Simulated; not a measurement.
SCF log, ScCl3

ScCl3 is taken as a measured crystal structure (space group R-3), 8 atoms in the cell. Sizeable forces remain on the atoms, so the positions aren't those of the computed minimum. Source: COD entry 1558410, which need not be the ambient phase.

Level of theory: DFT, LDA, PAW, plane waves, scalar-relativistic.

Input file:

```yaml
crystal:
  lattice:
    - [3.18875065, 1.84102604, 5.93]
    - [-3.18875065, 1.84102604, 5.93]
    - [0.0, -3.68205209, 5.93]
  atoms:
    - { symbol: Sc, position: [0.6667, 0.6667, 0.6667] }
    - { symbol: Sc, position: [0.3333, 0.3333, 0.3333] }
    - { symbol: Cl, position: [0.5762, 0.2666, 0.9199] }
    - { symbol: Cl, position: [0.2666, 0.9199, 0.5762] }
    - { symbol: Cl, position: [0.9199, 0.5762, 0.2666] }
    - { symbol: Cl, position: [0.4238, 0.7334, 0.0801] }
    - { symbol: Cl, position: [0.7334, 0.0801, 0.4238] }
    - { symbol: Cl, position: [0.0801, 0.4238, 0.7334] }
hamiltonian:
  xc: lda
  pseudopotentials: { kind: paw }
basis:
  ecutwfc: 420
kpoints:
  mp_grid: { grid: [4, 4, 4] }
scf:
  occupations: { method: tetrahedron }
  lower_state_search: "off"
  max_iter: 60
output:
  forces: true
  stress: true
```

Launched as:
```sh
dft run input.yaml --threads 2 --pin off --max-ram 5120MiB --backend cpu --events-out ev --progress --plain --runs-dir out
```

Output (shortened):

```
Warning: output.forces, output.stress, relax.cell or npt_langevin: where a Kohn–Sham band that disperses or a degenerate level is filled in part under the method tetrahedron, the forces or the stress that this run publishes need not agree with its energy (scf.occupations.method in the input reference, under Limitations); prefer a smearing scheme for the forces or the stress
band count auto-derived: 41 (N_el = 64.0; filled up to band 32; 40 by the electrons, moments and atoms)
Pseudopotentials: kind: paw
Pseudopotential: Sc, paw, valence charge 11, recommended cutoff 420 eV (normal), Sc.paw
Pseudopotential: Cl, paw, valence charge 7, recommended cutoff 420 eV (normal), Cl.paw
Functional definition: SPW92
Crystal: 8 atoms, lattice volume = 208.875 Å³
Basis set: ecut = 420 eV, 4129 PW (Γ)
Bands: 41, of which v1, the nominal top of the filled ones, is band 32 counted from 1 (31 counted from 0)
Symmetry: 6 space group operations
Space group: R-3 (ITA 148), of the structure as read, at distance tolerance 5.9e-5 Å
k-points: 14 of 64
Non-local potential: Sc, projectors of the file, l = 0: 3, l = 1: 2, l = 2: 3, l = 3: 1
Non-local potential: Cl, projectors of the file, l = 0: 2, l = 1: 2, l = 2: 2
PAW frozen core: Sc, regenerated for the run's functional, and the local potential with it (the file was generated under x = pbe(κ = 0.804, μ = 0.2195149727645171), c = pbe(β = 0.06672455060314922))
PAW frozen core: Cl, regenerated for the run's functional, and the local potential with it (the file was generated under x = pbe(κ = 0.804, μ = 0.2195149727645171), c = pbe(β = 0.06672455060314922))
Initial density: superposition of atomic densities (neutral atoms: chi_scale 0, normalization atom), corrected by the library's trained network
Initial wavefunctions: pseudopotential atomic-orbital guess
Functional: x = slater, c = lda
SCF iter   1: F=—  HF=-10459.247106 eV  |F-HF|=—  |Δ(HF+E_count)|=         —  Δρ=7.01e-3  dr2=1.54e-1  ethr=1.77e-3  ⟨swp⟩=6.4  Hψ=2363  notcnv=0
preconditioner: auto → Resta (q_TF=auto, 2.240 Å⁻¹)  ε∞=5.4  [insulator: Δε(μ)=3.171 eV  Ē_g=8.477 eV  n_scr=46 (ndim 8)  ℏωp=17.8 eV  f_vac=0.073  ε∞_Penn≈5.4]
SCF iter   2: F=—  HF=-10459.213739 eV  |F-HF|=—  |Δ(HF+E_count)|=   3.34e-2  Δρ=3.32e-3  dr2=1.39e-2  ethr=2.40e-4  ⟨swp⟩=2.2  Hψ=776  notcnv=0  defer=42
SCF iter   3: F=—  HF=-10459.210428 eV  |F-HF|=—  |Δ(HF+E_count)|=   3.31e-3  Δρ=1.41e-3  dr2=3.40e-3  ethr=2.17e-5  ⟨swp⟩=3.0  Hψ=978  notcnv=0  defer=42
SCF iter   4: F=—  HF=-10459.209786 eV  |F-HF|=—  |Δ(HF+E_count)|=   6.42e-4  Δρ=2.07e-4  dr2=1.04e-4  ethr=5.32e-6  ⟨swp⟩=2.3  Hψ=825  notcnv=0  defer=42
SCF iter   5: F=—  HF=-10459.209816 eV  |F-HF|=—  |Δ(HF+E_count)|=   3.01e-5  Δρ=4.31e-5  dr2=6.90e-6  ethr=1.63e-7  ⟨swp⟩=2.1  Hψ=852  notcnv=0  defer=42
SCF iter   6: F=—  HF=-10459.209854 eV  |F-HF|=—  |Δ(HF+E_count)|=   3.75e-5  Δρ=1.07e-5  dr2=4.13e-7  ethr=1.08e-8  ⟨swp⟩=2.0  Hψ=928  notcnv=0  defer=42
SCF iter   7: F=-10459.209854 eV  HF=-10459.209854 eV  |F-HF|=9.25e-9  |Δ(HF+E_count)|=   1.97e-7  Δρ=2.97e-6  dr2=3.06e-8  ethr=1.56e-10  ⟨swp⟩=6.1  Hψ=2033  notcnv=0
the band table was not solved further: it holds the bands as the self-consistency loop left them (on a frozen-density pass, as that pass's own solve left them): under tetrahedron occupations the density rests on a record of the degenerate levels that were filled as one, which a solve that changes the bands would l [...]
SCF 1 converged in 7 iterations: F = -10459.209854 eV  dr2 = 3.06e-8
  greatest PAW one-centre occupation: 0.998 electrons in one spin orbital (limit 2), on the Sc atom at site 1 (counted from 0), in its partial waves of l = 0
SCF converged after 7 iterations
Stability not checked: this state was not tested for a lower state beside it, because cold or Methfessel-Paxton smearing, or corrected tetrahedra, fill the levels in a way that the test cannot read (fill_not_monotonic; see scf.lower_state_search)
Free energy (F): -10459.209854 eV
Harris-Foulkes:  -10459.209854 eV  (|F-HF|=9.25e-9)
Internal energy: -10459.209854 eV  (E = F + TS)
E sigma→0 (E₀):  -10459.209854 eV
Fermi energy:    1.638860 eV
--- Per-component energies (eV) ---
  E_band       = -614.563318
  E_kinetic    = 1481.850690
  E_local      = -4149.909346  (includes V_loc(G=0)·N_el)
  E_nonlocal   = 345.574361
  E_hartree    = 1454.987749
  E_xc         = -840.556789
  E_vxc        = -984.245918  (∫ρ·V_xc dr)
  E_paw        = -5567.587338  (= ΣΔE_a)
  E_vpaw       = -217.815889  (= ΣTr[D̂ρ^β])
  E_aug_tail   = 0.000622  (compensation charges beyond the density's cutoff)
  E_ewald      = -3185.322598
  E_core_change = 1.752796  (= ΣΔE_core)
  E_smearing   = -0.000000  (= −TS)
  E_closure    = -0.000000  (closes the sum)
  Σ components = -10459.209854   (vs F -10459.209854, Δ=0.00e0)
--- Forces (eV/Å), atoms counted from 1 ---
  atom   1  Sc     0.00000000    -0.00000000     0.01641728
  atom   2  Sc    -0.00000000     0.00000000    -0.01641728
  atom   3  Cl    -0.45639100    -0.02211988     0.45901570
  atom   4  Cl     0.20903913     0.40630614     0.45901570
  atom   5  Cl     0.24735188    -0.38418626     0.45901570
  atom   6  Cl     0.45639100     0.02211988    -0.45901570
  atom   7  Cl    -0.20903913    -0.40630614    -0.45901570
  atom   8  Cl    -0.24735188     0.38418626    -0.45901570
  max |Σ_I F_I| component: 1.67e-16 eV/Å
--- Stress (GPa, compression-positive) ---
       -4.463984       0.000000      -0.000000
       -0.000000      -4.463984      -0.000000
       -0.000000      -0.000000      -3.784145
  P = ⅓ Tr σ = -4.2374 GPa (-42.374 kbar)
--- Band table (eV; the first three rows and the last of 14) ---
  k-point 0: bands = ["-46.2140", "-46.2063", "-25.1274", "-25.1274", "-25.1088", "-25.0834", "-25.0656", "-25.0656", "-11.8855", "-11.1772", "-11.1772", "-11.1383", "-11.1234", "-11.1234", "-1.3659", "-1.0488", "-0.6999", "-0.6999", "-0.6662", "-0.6662", "-0.2415", "-0.0444", "-0.0444", "0.1781", "0.4157", "0.4157", "0.6657", "1.3972", "1.3972", "1.5036", "1.5036", "1.6389", "5.3270", "5.3270", "5.4002", "5.4235", "5.6755", "5.6755", "6.9563", "6.9563", "7.1410"]
  k-point 1: bands = ["-46.2130", "-46.2073", "-25.1306", "-25.1212", "-25.1055", "-25.0868", "-25.0720", "-25.0624", "-11.7776", "-11.2320", "-11.2102", "-11.1688", "-11.1475", "-11.1094", "-1.2916", "-1.1825", "-0.7852", "-0.7603", "-0.6450", "-0.2965", "-0.1789", "-0.0943", "-0.0398", "0.3148", "0.5345", "0.6833", "0.7987", "0.8984", "1.1608", "1.3382", "1.4661", "1.5949", "5.1402", "5.2406", "5.3545", "5.6480", "5.6613", "5.7783", "6.8455", "6.9030", "7.1005"]
  k-point 2: bands = ["-46.2114", "-46.2088", "-25.1335", "-25.1129", "-25.1007", "-25.0916", "-25.0806", "-25.0595", "-11.5806", "-11.4134", "-11.2432", "-11.1855", "-11.1266", "-11.1171", "-1.3974", "-0.9649", "-0.8558", "-0.6156", "-0.5207", "-0.2930", "-0.1994", "-0.0212", "0.1359", "0.1804", "0.1968", "0.6770", "0.9363", "0.9851", "1.0562", "1.2945", "1.4034", "1.4886", "4.9833", "5.1226", "5.3846", "5.6220", "5.7625", "5.8918", "6.7719", "6.9723", "7.0342"]
  k-point 13: bands = ["-46.2140", "-46.2063", "-25.1274", "-25.1274", "-25.1090", "-25.0833", "-25.0656", "-25.0656", "-11.7375", "-11.3187", "-11.1667", "-11.1667", "-11.1346", "-11.1346", "-1.1742", "-0.6479", "-0.6271", "-0.6271", "-0.5506", "-0.5506", "-0.1005", "-0.0855", "-0.0855", "0.1337", "0.4038", "0.4038", "0.4204", "0.8830", "1.2369", "1.2369", "1.4185", "1.4185", "5.3373", "5.3373", "5.3932", "5.4557", "5.7130", "5.7130", "6.9880", "6.9880", "7.0086"]
```

Gaps of semilocal functionals run low against measured ones.

The run took 6.9 s on 2 threads of Intel(R) Xeon(R) Processor @ 2.50GHz (Skylake/Cascade Lake), on a shared host, peak memory 0.5 GiB.
